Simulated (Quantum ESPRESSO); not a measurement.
Crystal: TaS2.

```
CELL_PARAMETERS angstrom
3.33852 0.00000 0.00000
-1.66926 2.89124 0.00000
0.00000 0.00000 12.55107
ATOMIC_POSITIONS crystal
Ta 0.00000 0.00000 0.75000
Ta 0.00000 0.00000 0.25000
S 0.33333 0.66667 0.37347
S 0.66667 0.33333 0.87347
S 0.66667 0.33333 0.62653
S 0.33333 0.66667 0.12653
```

The cell is a database's computed one.

| Quantity | Value |
| --- | --- |
| Program | Quantum ESPRESSO 7.5 |
| Task | single point |
| Functional | PBE |
| Potentials or basis | SSSP 1.3 efficiency PBE |
| Cutoff | 748 eV |
| Density cutoff | 5987 eV |
| k mesh | 9 × 9 × 3 |
| Occupations | fermi-dirac, width 0.05 eV |
| Spin | no spin polarisation |

On this cell: pressure 1.4 GPa; largest force 0.201 eV/Å; band gap on the k mesh none (metal or under the smearing width).

The same run follows on a disturbed copy (atoms moved at random, drawn with an rms of 0.05 Å):

```xyz
6
Lattice="3.3385 0.0000 0.0000 -1.6693 2.8912 0.0000 0.0000 0.0000 12.5511" Properties=species:S:1:pos:R:3 pbc="T T T"
Ta   -0.0381   -0.0386    9.4344
Ta   -0.0119    0.0218    3.1283
S    -0.0326    1.9339    4.7000
S     1.7215    1.0280   10.9261
S     1.6617    0.9571    7.8508
S    -0.0127    1.8765    1.5797
```

**Question.** What does the disturbed cell give?

**Answer.** The energy (extrapolated to zero smearing) moves by +21.2 meV/atom; pressure 1.9 GPa; largest force 1.797 eV/Å; band gap on the k mesh none (metal or under the smearing width).

Forces in eV/Å, atoms in the order of the input:
```
Ta   0.901  1.049 -1.148
Ta  -0.147 -0.612  0.321
S    0.133  0.117 -0.133
S   -0.604 -0.792  1.113
S   -0.304 -0.257  0.058
S    0.021  0.496 -0.212
```

Stress tensor (GPa, compression positive):
```
 0.34 -0.74 -0.28
-0.74  2.14 -1.76
-0.28 -1.76  3.24
```

Caveats: this functional lacks dispersion, which binds the layers, so the pressure and a relaxed spacing across them are unreliable (some runs).

Cost: of two timed runs behind this (PBE single point; inputs of 6 atoms), the shorter took 3.1 min of wall time and the longer 13 min, on one thread of Arm Neoverse V1. Launch command of the longer: `OMP_NUM_THREADS=1 pw.x -in pw.in > pw.out`. The hosts were shared with other jobs, which can slow a run.
